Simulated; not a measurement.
# TiRh (Pm-3m): settings compared, part 2 of 2

The steps go on from the part before.

### 3 Relaxation of cell and atoms, BLYP

The input, input.yaml:

```yaml
crystal:
  lattice:
    - [3.115202, 0.0, 0.0]
    - [0.0, 3.115202, 0.0]
    - [0.0, 0.0, 3.115202]
  atoms:
    - { symbol: Rh, position: [0.0, 0.0, 0.0] }
    - { symbol: Ti, position: [0.5, 0.5, 0.5] }
hamiltonian:
  xc: blyp
  pseudopotentials: { kind: paw }
kpoints:
  mp_grid: { grid: [9, 9, 9] }
scf:
  occupations: { method: fermi_dirac, width: 0.05 }
output:
  forces: true
  stress: true
  eigenvalues: true
relax:
  f_tol: 0.01
  max_steps: 40
  cell: { stress_tol: 0.05 }
```

Potentials or basis: built-in PAW.

On the command line:

```bash
$ dft run input.yaml --threads 2 --pin off --max-ram 5632MiB --backend cpu --events-out ev --progress --plain --runs-dir out
```

Output:

```text
Warning: RAYON_NUM_THREADS=2 ignored (pool sized by the plan → 2); use --threads N
Engine: dft, aarch64-unknown-linux-gnu
Pseudopotentials: kind: paw
Pseudopotential: Rh, paw, valence charge 17, recommended cutoff 420 eV (normal), Rh.paw
Pseudopotential: Ti, paw, valence charge 12, recommended cutoff 420 eV (normal), Ti.paw
Functional definition: BLYP
  parameter beta = 0.0042
  parameter a = 0.04918
  parameter b = 0.132
  parameter c = 0.2533
  parameter d = 0.349
  exchange = b88_x(beta = beta)
  correlation = lyp_c(a = a, b = b, c = c, d = d)
Crystal: 2 atoms, lattice volume = 30.231 Å³
Basis set: ecut = 420 eV, 619 PW (Γ), exchange–correlation on 48×48×48 points (8 copies of the dense FFT grid, shifted against one another)
Bands: 19, of which v1, the nominal top of the filled ones, is band 15 counted from 1 (14 counted from 0)
Symmetry: 48 space group operations
Space group: Pm-3m (ITA 221), of the structure as read, at distance tolerance 3.1e-5 Å
k-points: 35 of 729
Non-local potential: Rh, projectors of the file, l = 0: 3, l = 1: 2, l = 2: 2, l = 3: 1
Non-local potential: Ti, projectors of the file, l = 0: 3, l = 1: 2, l = 2: 3, l = 3: 1
PAW form: soft (Blöchl's): semilocal exchange-correlation on the pseudo side does not see the compensation charge
PAW frozen core: Rh, regenerated for the run's functional, and the local potential with it (the file was generated under x = pbe(κ = 0.804, μ = 0.2195149727645171), c = pbe(β = 0.06672455060314922))
PAW frozen core: Ti, regenerated for the run's functional, and the local potential with it (the file was generated under x = pbe(κ = 0.804, μ = 0.2195149727645171), c = pbe(β = 0.06672455060314922))
PAW one-centre angular grid: Rh, 590 points (default); XC on 64 Gauss nodes
PAW one-centre angular grid: Ti, 590 points (default); XC on 64 Gauss nodes
Initial density: superposition of atomic densities (neutral atoms: chi_scale 0, normalization atom), corrected by the library's trained network
Initial wavefunctions: pseudopotential atomic-orbital guess
Functional: x = b88, c = lyp
[... 57 lines left out ...]
SCF iter   6: F=-8924.511843 eV  HF=-8924.511843 eV  |F-HF|=1.82e-12  |Δ(HF+E_count)|=  3.64e-11  Δρ=1.66e-8  dr2=2.89e-14  ethr=1.00e-12  ⟨swp⟩=3.8  Hψ=2562  notcnv=0
SCF 5 converged in 6 iterations: F = -8924.511843 eV  dr2 = 2.89e-14
relax step   5: F+E_penalty+E_count = -8924.51184348 eV  Δ(F+E_penalty+E_count) = -4.286e-4 eV  max|allowed force component| = 3.813e-30 eV/Å  Δτ_max = 0.0000 Å  P = +0.007 GPa  Ω = 31.286 Å³  stress off target by 6.53e-3 GPa  SCF on the basis re-selected at this cell (its energy is not comparable with the rows above)  (6 SCF iters)
basis re-selected at this cell: Δ(F+E_penalty+E_count) = -4.286e-4 eV, ΔP = +0.010 GPa vs the last step (what re-selecting the basis moved, of the pressure what is left beyond the Pulay correction that the steps carried, after the strain that the cell walked since its last selection, with what the two solves' SCF thresholds leave and, on support functions, any second-order correction that the steps lacked; it is no measure of the basis error at this ecutwfc). This SCF's stress stands 6.53e-3 GPa from its target on what of the cell is left free (relax.cell.stress_tol is 5.00e-2 GPa) and its largest allowed force component is 3.81e-30 eV/Å (relax.f_tol is 1.00e-2 eV/Å): within both
SCF converged after 6 iterations
Free energy (F): -8924.511843 eV
Harris-Foulkes:  -8924.511843 eV  (|F-HF|=1.82e-12)
Internal energy: -8924.481324 eV  (E = F + TS)
E sigma→0 (E₀):  -8924.496584 eV
Entropy (-TS):   -0.030520 eV (-15.260 meV/atom)
Fermi energy:    18.066296 eV
--- Per-component energies (eV) ---
  E_band       = -270.692481
  E_kinetic    = 845.937367
  E_local      = -2561.246831  (includes V_loc(G=0)·N_el)
  E_nonlocal   = 362.443847
  E_hartree    = 958.108791
  E_xc         = -314.727642
  E_vxc        = -393.919011  (∫ρ·V_xc dr)
  E_paw        = -4660.370763  (= ΣΔE_a)
  E_vpaw       = -440.126335  (= ΣTr[D̂ρ^β])
  E_aug_tail   = 0.000901  (compensation charges beyond the density's cutoff)
  E_ewald      = -3554.732000
  E_core_change = 0.105006  (= ΣΔE_core)
  E_smearing   = -0.030520  (= −TS)
  E_closure    = -0.000000  (closes the sum)
  Σ components = -8924.511843   (vs F -8924.511843, Δ=0.00e0)
--- Forces (eV/Å), atoms counted from 1 ---
  atom   1  Rh     0.00000000     0.00000000     0.00000000
  atom   2  Ti     0.00000000    -0.00000000     0.00000000
  max |Σ_I F_I| component: 7.10e-30 eV/Å
--- Stress (GPa, compression-positive) ---
        0.006529      -0.000000       0.000000
        0.000000       0.006529      -0.000000
        0.000000      -0.000000       0.006529
  P = ⅓ Tr σ = 0.0065 GPa (0.065 kbar)
--- Band table (eV; the first three rows and the last of 35) ---
  k-point 0: bands = ["-60.6619", "-39.5027", "-28.5320", "-28.5320", "-28.5320", "-15.7330", "-15.7330", "-15.7330", "10.9215", "13.2331", "13.2331", "15.8019", "15.8019", "15.8019", "18.7754", "18.7754", "20.2704", "20.2704", "20.2704"]
  k-point 1: bands = ["-60.6614", "-39.5012", "-28.5399", "-28.5310", "-28.5310", "-15.7538", "-15.7324", "-15.7324", "11.1530", "13.3321", "13.3812", "15.7673", "15.7673", "15.8620", "18.6115", "18.8351", "19.9520", "19.9520", "20.1785"]
  k-point 2: bands = ["-60.6600", "-39.4974", "-28.5599", "-28.5287", "-28.5287", "-15.8064", "-15.7310", "-15.7310", "11.8038", "13.6114", "13.7763", "15.6851", "15.6851", "16.0258", "18.1692", "18.9646", "19.2888", "19.2888", "19.9348"]
  k-point 34: bands = ["-60.6489", "-39.4591", "-28.5889", "-28.5885", "-28.5885", "-15.8694", "-15.8694", "-15.8680", "14.1750", "14.2803", "14.2803", "16.2010", "16.2010", "16.2991", "17.5012", "17.5012", "20.1572", "20.1572", "25.0093"]
--- Relaxed structure (4 steps of the walk, 4 accepted, 1 SCFs on fresh bases) ---
  F+E_penalty+E_count = -8924.51184348 eV   max|allowed force component| = 3.813e-30 eV/Å   (the final SCF, on the basis selected at the relaxed cell)
  cell:  # Å, volume = 31.2864 Å³
    - [3.1510251565811607, 3.4506244836937973e-34, -3.1697597001373255e-34]
    - [3.4506244836937973e-34, 3.1510251565811607, 1.6049416203226966e-34]
    - [-1.2438297557500895e-34, 2.246918268451775e-34, 3.1510251565811607]
  atoms:
    - { symbol: Rh, position: [-3.863974840955164e-36, 9.659937102341052e-37, 1.2879916136456688e-36] }
    - { symbol: Ti, position: [0.5, 0.5, 0.5] }
```

Wall time 3.2 s (2 threads of Arm Neoverse V2, shared host); peak memory 0.31 GiB.

What came out:

```
Free energy                            : -8924.5118 eV
Relaxed volume                         : 15.64 Å³/atom
Relaxed cell                           : a = 3.151 Å, b = 3.151 Å, c = 3.151 Å, α = 90.00°, β = 90.00°, γ = 90.00°
Space group after relaxing (to 0.05 Å) : Pm-3m (No. 221)
Energy gained by relaxing              : 10.0 meV/atom
Ionic steps                            : 5
Pressure after relaxing                : 0.0 GPa
Band gap on the k mesh                 : none (metal or under the smearing width)
```

The path:
| step | energy change (eV) | largest force (eV/Å) | volume (Å³) |
| --- | --- | --- | --- |
| 1 | 0.0000 | 0.0000 | 30.23 |
| 2 | -0.0064 | 0.0000 | 32.18 |
| 3 | -0.0195 | 0.0000 | 31.34 |
| 4 | -0.0195 | 0.0000 | 31.29 |
| 5 | -0.0200 | 0.0000 | 31.29 |

Final structure:
```
CELL_PARAMETERS angstrom
3.15103 0.00000 0.00000
0.00000 3.15103 0.00000
0.00000 0.00000 3.15103
ATOMIC_POSITIONS crystal
Rh 0.00000 0.00000 0.00000
Ti 0.50000 0.50000 0.50000
```

Caveat: the plane-wave basis is chosen anew once the cell has moved, so the energies of steps on either side of that aren't comparable; the PAW data sets come from PBE, with cores solved anew for the run's functional, which leaves a small shift of forces and pressure.

### 4 Single point, PBE

Changes to input.yaml since step 3:

```diff
@@ -9,3 +9,3 @@
 hamiltonian:
-  xc: blyp
+  xc: pbe
   pseudopotentials: { kind: paw }
@@ -14,3 +14,3 @@
 scf:
-  occupations: { method: fermi_dirac, width: 0.05 }
+  occupations: { method: gaussian, width: 0.012 }
 output:
@@ -19,5 +19 @@
   eigenvalues: true
-relax:
-  f_tol: 0.01
-  max_steps: 40
-  cell: { stress_tol: 0.05 }
```

On the command line:

```bash
$ dft run input.yaml --threads 2 --pin off --max-ram 5632MiB --backend cpu --events-out ev --progress --plain --runs-dir out
```

Run time: 0.61 s. Hardware: 2 threads of Arm Neoverse V2, shared host; peak memory 0.3 GiB.

Results (log left out):

* Free energy: -8903.9854 eV
* Pressure: -0.9 GPa
* Band gap on the k mesh: none (metal or under the smearing width)

Levels at points of the mesh, in eV from the Fermi level:
| k point | band 12 | band 13 | band 14 | band 15 | band 16 | band 17 |
| --- | --- | --- | --- | --- | --- | --- |
| (0.00, 0.00, 0.00) | -2.36 | -2.36 | -2.36 | 0.74 | 0.74 | 2.38 |

### 5 The runs side by side

```tsv
task	level	cell	smearing	gap on the mesh (eV)	pressure (GPa)	relaxed volume (Å³/atom)
relaxation of cell and atoms	revPBE	relaxed	fermi-dirac 0.05 eV	none	0.0	15.28
relaxation of cell and atoms	BLYP	relaxed	fermi-dirac 0.05 eV	none	0.0	15.64
single point	PBE	as given	gaussian 0.012 eV	none	-0.9	-
```

Alike in all rows: potentials or basis built-in PAW; no spin polarisation; k mesh 9 × 9 × 9; cutoff (eV) 420.

Caveats: the plane-wave basis is chosen anew once the cell has moved, so the energies of steps on either side of that aren't comparable (some runs); the PAW data sets come from PBE, with cores solved anew for the run's functional, which leaves a small shift of forces and pressure (some runs).

Total energies depend on the potentials used, so only differences within one code and one set of settings carry meaning.
